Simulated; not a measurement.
**CdTe (F-43m): PBEsol against r²SCAN**

```yaml
crystal:
  lattice:
    - [0.00000, 3.24470, 3.24470]
    - [3.24470, 0.00000, 3.24470]
    - [3.24470, 3.24470, 0.00000]
  atoms:
    - { symbol: Cd, position: [0.00000, 0.00000, 0.00000] }
    - { symbol: Te, position: [0.75000, 0.75000, 0.75000] }
```

This cell (34.16 Å³ an atom) was relaxed by PAW under PBEsol, and each functional gets its own cell relaxed so. Quantity: Kohn-Sham band edges (generalised Kohn-Sham for r²SCAN; the gap between refined extrema, the direct gap on the fine mesh).

Runs: (1) PBEsol, all-electron LAPW, scalar-relativistic; k mesh 8×8×8, fixed occupations, basis error target 1 meV/atom. (2) r²SCAN, all-electron LAPW, scalar-relativistic; k mesh 6×6×6, fixed occupations, basis error target 1 meV/atom.

Under PBEsol: gap = 0.65 eV, least direct gap = 0.65 eV, electron conductivity mass = 0.054 mₑ, ε∞ without local fields (PAW) = 9.63.

Problem. Which way does r²SCAN move the volume, and by how much?

Solution. a = 6.556 Å, 35.22 Å³ an atom: 3.1 % larger.

Problem. What does r²SCAN give for these quantities?

Solution. 

| quantity | PBEsol | r²SCAN | change |
| --- | --- | --- | --- |
| gap | 0.65 eV | 1.17 eV | +81 % |
| least direct gap | 0.65 eV | 1.17 eV | +81 % |
| electron conductivity mass | 0.054 mₑ | 0.090 mₑ | +65 % |
| ε∞ without local fields (PAW) | 9.63 | 7.68 | -20 % |

Limits of these numbers: no spin-orbit coupling on heavy atoms; semilocal gaps are low, and light masses and ε∞ follow the gap.

Time and hardware: 6 timed runs behind this (inputs of 2 atoms) took 9.7 to 86 s of wall time each (median 50 s), on one thread of Arm Neoverse V1 or Intel Xeon 6975P-C (Granite Rapids). For example: r2SCAN band structure (2 runs), 41 to 59 s each; PBEsol band structure (2 runs), 81 to 86 s each. Each time covers all that its run computed. The hosts were shared, so the times are rough. The program was a development build.
